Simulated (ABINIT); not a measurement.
A calculation with ABINIT 10.8.3 (patched build) of HfGeS (ASE script, structure typed inline):

Contents of run.py:

```python
import json, os
import numpy as np
from ase.units import GPa
from ase.calculators.abinit import Abinit, AbinitProfile
from ase import Atoms

atoms = Atoms(['Hf', 'Hf', 'Ge', 'Ge', 'S', 'S'],
              cell=[[3.61, 0.0, 0.0], [0.0, 3.61, 0.0], [0.0, 0.0, 7.94]],
              scaled_positions=[[0.5, 0.0, 0.725], [0.0, 0.5, 0.275], [0.5, 0.5, 0.0], [0.0, 0.0, 0.0], [0.5, 0.0, 0.383], [0.0, 0.5, 0.617]],
              pbc=True)

profile = AbinitProfile(command='abinit', pp_paths=[os.path.abspath('pseudos')])
params = dict(
    pps='pawxml', xc='PBE',
    ecut=598.6505,
    pawecutdg=1197.301,
    kptopt=1,
    ngkpt=[7, 7, 4],
    nshiftk=1,
    shiftk=[0.0, 0.0, 0.0],
    ixc=11,
    nband=39,
    occopt=3,
    tsmear=0.05,
    nstep=100,
    tolvrs=1e-09,
    prtwf=0,
    prtden=0,
)

atoms.calc = Abinit(profile=profile, directory='run', **params)
energy = atoms.get_potential_energy()
forces = atoms.get_forces()
stress = atoms.get_stress()
print(f'energy {energy:.6f} eV')
print('forces (eV/A)')
print(np.round(forces, 5))
print('stress (GPa, Voigt, tension positive)', np.round(stress / GPa, 4))
json.dump(dict(energy=energy, forces=forces.tolist(), stress=stress.tolist(), cell=atoms.cell.tolist(), frac=atoms.get_scaled_positions(wrap=False).tolist()), open('results.json', 'w'))
```

Potentials or basis: JTH PAW PBE v2.0.

The run is started by

```sh
$ python run.py
```

Problem. Write the same calculation in another form: native input, structure typed inline.

Solution. As run:

The input run.abi:

```
pp_dirpath "./"
pseudos "Hf.GGA_PBE-JTH.xml, Ge.GGA_PBE-JTH.xml, S.GGA_PBE-JTH.xml"

acell 3*1.0
rprim
     6.8219113099     0.0000000000     0.0000000000
     0.0000000000     6.8219113099     0.0000000000
     0.0000000000     0.0000000000    15.0044254295
ntypat 3
znucl 72 32 16
natom 6
typat 1 1 2 2 3 3
xred
     0.5000000000     0.0000000000     0.7250000000
     0.0000000000     0.5000000000     0.2750000000
     0.5000000000     0.5000000000     0.0000000000
     0.0000000000     0.0000000000     0.0000000000
     0.5000000000     0.0000000000     0.3830000000
     0.0000000000     0.5000000000     0.6170000000

ecut 22.0
pawecutdg 44.0

kptopt 1
ngkpt 7 7 4
nshiftk 1
shiftk 0.0 0.0 0.0

ixc 11

nband 39
occopt 3
tsmear 0.00183747

nstep 100
tolvrs 1.0e-9

iomode 3
prtwf 0
prtden 0
prteig 0
prtebands 0
enunit 2
```

Potentials or basis: JTH PAW PBE v2.0.

Launch:

```sh
$ abinit run.abi > log 2>&1
```

Both were run:

|  | ASE script, structure typed inline | native input, structure typed inline |
| --- | --- | --- |
| Pressure | 2.1 GPa | 2.1 GPa |
| Largest force | 0.171 eV/Å | 0.171 eV/Å |
| Band gap on the k mesh | none (metal or under the smearing width) | none (metal or under the smearing width) |
| Valence electrons inside the program's atomic spheres | Hf 9.43; Ge 12.50; S 3.61 | Hf 9.43; Ge 12.50; S 3.61 |

Keys that steer only the numerical path or the files written may differ.

Cost: two timed runs behind this (PBE single point; inputs of 6 atoms) took 3.5 min of wall time each, on one thread of Arm Neoverse V1. The hosts were shared with other jobs.
